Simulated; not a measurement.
## NiCl$_{2}$, one cell by several methods

```xyz
3
Lattice="1.7357 1.0021 5.9576 -1.7357 1.0021 5.9576 0.0000 -2.0042 5.9576" Properties=species:S:1:pos:R:3 pbc="T T T"
Ni    0.0000    0.0000    0.0000
Cl    0.0000    0.0000    4.6445
Cl    0.0000    0.0000   13.2283
```

Atom numbers follow the list: Ni1, Cl2, Cl3.

Conventional cell: a = 3.471 Å, b = 3.471 Å, c = 17.873 Å, α = 90.00°, β = 90.00°, γ = 120.00°. Ni (atom 1) has 6 Cl at 2.40 Å as nearest neighbours. Cl (atom 2) is surrounded by 3 Ni at 2.40 Å.

Structure from Materials Project entry mp-27396 (possibly hypothetical), not relaxed further.

Semilocal functionals without U often leave such compounds metallic or with too small a gap, and the real magnetic order may differ.

Other magnetic orders may lie lower; this is the state that the run reached.

Levels of theory: DFT, r2SCAN, PAW with the program's default frozen-core files, scalar-relativistic; DFT, r2SCAN, all-electron PAW with datasets made for the crystal, scalar-relativistic; DFT, r2SCAN, all-electron LAPW, scalar-relativistic.

For PAW: a Γ-centred 14×14×14 k mesh, Fermi–Dirac smearing of 0.03 eV, cutoff 500 eV, spin-polarised from start moments Ni1 1.5 μB; the PAW files were made with PBE, and the program remakes their frozen cores for this functional. The crystal-made all-electron datasets (AE datasets) take a cutoff of 280 eV at this cell. LAPW targets a basis error of 1 meV/atom. The runs share mesh, smearing and spin set-up. Plane-wave (PAW) pressures include the program's estimate of the Pulay term.

Stress and pressure are positive in compression.

Levels count from the top of the valence band.

| quantity | PAW | AE datasets | LAPW |
| --- | --- | --- | --- |
| pressure (GPa) | 0.10 | 0.16 | 0.16 |
| stress xx (GPa) | ? | 0.08 | 0.08 |
| stress zz (GPa) | 0.26 | 0.32 | 0.31 |
| force on Cl2, z (eV/Å) | -0.023 | -0.032 | -0.031 |
| band gap (eV) | ? | 2.360 | 2.361 |
| moment of the cell (μB) | 2.000 | 2.000 | 2.000 |
| highest filled spin-up level at S2 (eV) | -0.615 | -0.623 | -0.623 |
| lowest empty spin-up level at S2 (eV) | 7.092 | 7.114 | 7.114 |
| highest filled spin-up level at S0 (eV) | -0.615 | -0.623 | -0.623 |
| lowest empty spin-up level at S0 (eV) | 7.092 | 7.114 | 7.114 |
| highest filled spin-up level at H2 (eV) | ? | -0.614 | -0.614 |
| lowest empty spin-up level at H2 (eV) | 7.083 | 7.105 | 7.105 |
| field gradient Vzz at Ni1 (10²¹ V/m²) | 0.27 | 0.24 | – |
| field gradient Vzz at Cl2 (10²¹ V/m²) | -3.47 | -3.48 | – |

Q: Give the missing entry: row "stress xx (GPa)", column "PAW".

A: 0.03.

Q: What belongs in the row "band gap (eV)", column "PAW"?

A: 2.274.

Q: Give the missing entry: row "highest filled spin-up level at H2 (eV)", column "PAW".

A: -0.607.

Cost: 3 timed runs behind this (inputs of 3 atoms) took 87 s to 2.9 min of wall time each, on one thread of AMD EPYC 9R45 (Zen 5). Launch command: `dft run input.yaml --threads 1 --pin off --max-ram 6144MiB --backend cpu --events-out ev --progress --plain --runs-dir out`. The hosts were shared, and the program was a development build.
